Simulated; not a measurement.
EuCd2P2:

```
Eu Cd P
1.0
     4.33973    0.00000    0.00000
    -2.16986    3.75832    0.00000
     0.00000    0.00000    7.13262
Eu Cd P
1 2 2
Direct
  0.00000 0.00000 0.00000
  0.33333 0.66667 0.63841
  0.66667 0.33333 0.36159
  0.33333 0.66667 0.24703
  0.66667 0.33333 0.75297
```

The cell is a database's computed one.

Base run:

```yaml
Program: an electronic-structure code
Functional: PBEsol
Potentials_or_basis: built-in PAW
Cutoff: 420 eV
Density_cutoff: 1680 eV
k_mesh: 7 × 7 × 4
Occupations: fermi-dirac, width 0.05 eV
Spin: collinear spin, ferromagnetic start
Starting_moments: "[7.0, 0.0, 0.0, 0.0, 0.0] μB"
```

Its results: band gap on the k mesh none (metal or under the smearing width); pressure -2.9 GPa; net moment 6.97 μB per cell; site moments Eu +6.76; Cd +0.00; P -0.02 μB; largest force 0.064 eV/Å.

Problem. The run is repeated on the same cell with these changes: functional from PBEsol to BLYP. What comes out?

Solution. Band gap on the k mesh none (metal or under the smearing width); pressure 4.6 GPa; net moment 6.96 μB per cell; site moments Eu +6.78; Cd +0.00; P -0.01 μB; largest force 0.253 eV/Å.

BLYP binds less tightly than PBEsol, so the same cell stands under more pressure.

Caveats: spin-orbit coupling is left out, which moves the levels of the heavy elements; a cell with one magnetic atom can't hold antiferromagnetic order, which such compounds often take; without U or exact exchange the f levels are misplaced, which can close gaps and shift moments and volumes; the PAW data sets come from PBE, with cores solved anew for the run's functional, which leaves a small shift of forces and pressure; the density of states is complete only up to the lowest level of the last band computed (some runs); the potentials were made for another functional, which shifts forces and pressure (some runs).

Not every run made on this cell is shown here.

Timing: of two timed runs behind this (inputs of 5 atoms), the shorter needed 20 s of wall time and the longer 21 s, on 2 threads of AMD EPYC 9R14 (Zen 4) or Intel Xeon Platinum 8488C (Sapphire Rapids). For example: BLYP band structure, 21 s. Launch command: `dft run input.yaml --threads 2 --pin off --max-ram 5632MiB --backend cpu --events-out ev --progress --plain --runs-dir out`. The hosts were shared, and the program was a development build.
